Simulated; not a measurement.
Computed with DFT PBE, scalar-relativistic, plane waves, PAW.

Plane waves to 420 eV, a k mesh through Γ of 10×10×6 on the computed 4-atom cell and Gaussian smearing (0.05 eV); no spin polarisation.

```xyz
4
Lattice="4.1214 0.0000 0.0000 0.0000 4.1214 0.0000 0.0000 0.0000 5.9648" Properties=species:S:1:pos:R:3 pbc="T T T"
Mg    0.0000    0.0000    0.0000
Ge    2.0607    2.0607    2.9824
P     0.0000    2.0607    1.6915
P     2.0607    0.0000    4.2733
```

Is this geometry at equilibrium? Which atom feels the largest force?

It isn't. Atom 3 (P) feels (0.00, 0.00, -1.03) eV/Å, 1.025 eV/Å in size, and symmetry-related atoms feel the same size.

Give all forces and the stress.

| atom | Fx | Fy | Fz |
| --- | --- | --- | --- |
| Mg1 | 0.000 | 0.000 | 0.000 |
| Ge2 | 0.000 | 0.000 | 0.000 |
| P3 | 0.000 | 0.000 | -1.025 |
| P4 | 0.000 | 0.000 | 1.025 |
Stress (GPa, compression positive):
```
-6.14  0.00  0.00
 0.00 -6.14  0.00
 0.00  0.00 -3.08
```

The PBE single point behind this (4 atoms in its input) needed 30 s on one thread (processor not recorded). Launch command: `dft run input.yaml --threads 1 --pin off --max-ram 1331MiB --backend cpu --events-out ev --progress --plain --runs-dir out`. The program was a development build.
